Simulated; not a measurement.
## Gradients around a point defect in CdS with Ba replacing Cd

Defect: Ba replacing Cd, neutral cell, 48 atoms; a supercell of CdS (wurtzite type, P6_3mc) built from a structure deposited in the COD, with the ions relaxed around the defect (PBE).

```
Ba Cd S
1.0
     8.30000    0.00000    0.00000
    -6.22500   10.78202    0.00000
     0.00000    0.00000   13.47400
Ba Cd S
1 23 24
Direct
  0.09233 0.25964 0.02076
  0.17091 0.21961 0.49566
  0.18038 0.57262 0.99462
  0.16733 0.55537 0.49891
  0.17130 0.90796 0.99896
  0.17147 0.88601 0.50188
  0.61595 0.21002 0.99342
  0.66995 0.22411 0.50371
  0.68583 0.55941 0.99790
  0.68259 0.55649 0.49862
  0.65536 0.88003 0.99749
  0.66407 0.87895 0.49749
  0.35629 0.10338 0.25519
  0.32453 0.11374 0.75401
  0.35154 0.44358 0.26056
  0.34088 0.45032 0.73800
  0.33761 0.76803 0.24480
  0.33566 0.78049 0.74938
  0.83580 0.09991 0.26167
  0.82281 0.10716 0.73718
  0.84123 0.43737 0.24428
  0.83753 0.44389 0.75357
  0.84490 0.77463 0.24638
  0.83674 0.77703 0.75107
  0.17986 0.21468 0.22139
  0.16076 0.22482 0.68576
  0.17663 0.54409 0.18320
  0.16536 0.55901 0.68614
  0.17859 0.88548 0.18641
  0.16977 0.89264 0.68932
  0.68347 0.21479 0.18141
  0.65716 0.22431 0.68997
  0.67626 0.55092 0.18663
  0.67883 0.55711 0.68599
  0.67388 0.88392 0.18645
  0.66480 0.88197 0.68456
  0.34014 0.10755 0.44244
  0.28994 0.12555 0.94026
  0.34345 0.44726 0.44672
  0.37239 0.48580 0.92251
  0.33383 0.77474 0.43325
  0.32271 0.78797 0.93672
  0.82948 0.10612 0.44741
  0.74965 0.08521 0.91949
  0.83847 0.44080 0.43254
  0.84014 0.43664 0.94241
  0.84173 0.77678 0.43463
  0.83974 0.78209 0.93890
```

Sites (sets of like atoms) are named by element and the number of their first atom in this list.

The defect sits at fractional position (0.0923, 0.2596, 0.0208).

The numbers come from a DFT calculation (PBE, plane waves and PAW, scalar-relativistic, 420 eV cutoff, Γ-centred 3×2×2 k-points, Fermi–Dirac smearing 0.01 eV).

Conventions: |V_zz| ≥ |V_yy| ≥ |V_xx|, η = (V_xx − V_yy)/V_zz, C_Q = eQV_zz/h.

Moments used: Q(137Ba) = 236.0 mb; Q(33S) = -69.40 mb. A dash for C_Q marks nuclei without such a moment.

The last gradient column comes from a run on the pure host: its own cell of 4 atoms at the same lattice, PBE, 9×9×5 k-points, ions relaxed with PBE. Small differences can come from the two k-meshes.

**Question.** List the sites by distance from the defect with their parameters.

**Answer.** The run is not spin-polarised.

```json
{"site": "Ba", "atoms alike": "1", "distance (Å)": "0.00", "to the next image (Å)": "8.30", "V_zz (10²¹ V/m²)": "10.57", "η": "0.35", "C_Q (MHz)": "60.3", "V_zz (η) in the pure host": "Cd 0.29 (0.00)"}
{"site": "S44", "atoms alike": "1", "distance (Å)": "2.91", "to the next image (Å)": "6.94", "V_zz (10²¹ V/m²)": "-10.74", "η": "0.10", "C_Q (MHz)": "18.0", "V_zz (η) in the pure host": "-0.067 (0.00)"}
{"site": "S40", "atoms alike": "1", "distance (Å)": "2.92", "to the next image (Å)": "7.89", "V_zz (10²¹ V/m²)": "-10.38", "η": "0.11", "C_Q (MHz)": "17.4", "V_zz (η) in the pure host": "-0.067 (0.00)"}
{"site": "S25", "atoms alike": "1", "distance (Å)": "2.92", "to the next image (Å)": "7.79", "V_zz (10²¹ V/m²)": "-10.17", "η": "0.14", "C_Q (MHz)": "17.1", "V_zz (η) in the pure host": "-0.067 (0.00)"}
{"site": "S38", "atoms alike": "1", "distance (Å)": "3.06", "to the next image (Å)": "6.10", "V_zz (10²¹ V/m²)": "-3.99", "η": "0.18", "C_Q (MHz)": "6.69", "V_zz (η) in the pure host": "-0.067 (0.00)"}
{"site": "Cd3", "atoms alike": "1", "distance (Å)": "3.60", "to the next image (Å)": "7.85", "V_zz (10²¹ V/m²)": "-5.12", "η": "0.82", "C_Q (MHz)": "–", "V_zz (η) in the pure host": "0.29 (0.00)"}
{"site": "Cd7", "atoms alike": "1", "distance (Å)": "3.70", "to the next image (Å)": "4.70", "V_zz (10²¹ V/m²)": "-6.60", "η": "0.75", "C_Q (MHz)": "–", "V_zz (η) in the pure host": "0.29 (0.00)"}
{"site": "S31", "atoms alike": "1", "distance (Å)": "3.82", "to the next image (Å)": "5.64", "V_zz (10²¹ V/m²)": "1.10", "η": "0.91", "C_Q (MHz)": "-1.85", "V_zz (η) in the pure host": "-0.067 (0.00)"}
{"site": "Cd19", "atoms alike": "1", "distance (Å)": "3.85", "to the next image (Å)": "8.05", "V_zz (10²¹ V/m²)": "-3.58", "η": "0.92", "C_Q (MHz)": "–", "V_zz (η) in the pure host": "0.29 (0.00)"}
{"site": "S41", "atoms alike": "1", "distance (Å)": "7.95", "to the next image (Å)": "8.30", "V_zz (10²¹ V/m²)": "0.84", "η": "0.75", "C_Q (MHz)": "-1.40", "V_zz (η) in the pure host": "-0.067 (0.00)"}
{"site": "Cd6", "atoms alike": "1", "distance (Å)": "8.19", "to the next image (Å)": "8.60", "V_zz (10²¹ V/m²)": "1.39", "η": "0.88", "C_Q (MHz)": "–", "V_zz (η) in the pure host": "0.29 (0.00)"}
```

The nearest sites are listed, then the nearest (where missing) and the farthest of each element: 11 of 48 sites, with |V_zz| up to 5.10 on the others.

Against the pure host, among the host's own atoms, the gradient tensor moves most on S44 at 2.91 Å, by 10.76 along its most changed direction (V_zz from -0.067 to -10.74, now along another axis); on Cd6, the farthest listed (8.19 Å), it moves by 1.51. On S44, S40, S38, Cd3, Cd7, S31 and Cd6 the largest value lies along another axis than in the host, so the two V_zz can't be compared directly.

The impurity has 4 S at 2.91–3.06 Å. It stands 1.0 Å off the host's site.

The defect repeats with the cell of 48 atoms, so it feels its images. S41 and Cd6 lie about as near to a second image as to the first, so V_zz and η there (zeros too) aren't those beside a lone defect. The shape of the repeated cell lowers the symmetry of the defect's site from 3m to 1, so η and the spread among like neighbours partly reflect the cell. Without spin–orbit coupling (the program notes it for Ba and Cd) the gradients can shift by some per cent, and by up to a factor of two, as the program warns. Where η is near 1 the sign of V_zz means little.

Timing: of two timed runs behind this (inputs of 4 to 48 atoms), the shorter took 51 s of wall time and the longer 29 min, on 1 to 4 threads of Arm Neoverse N1 or Arm Neoverse V2. Launch command of the longer: `dft run input.yaml --threads 4 --pin off --max-ram 10240MiB --backend cpu --events-out ev --progress --plain --runs-dir out`. The machines were shared with other jobs. The program was a development build.
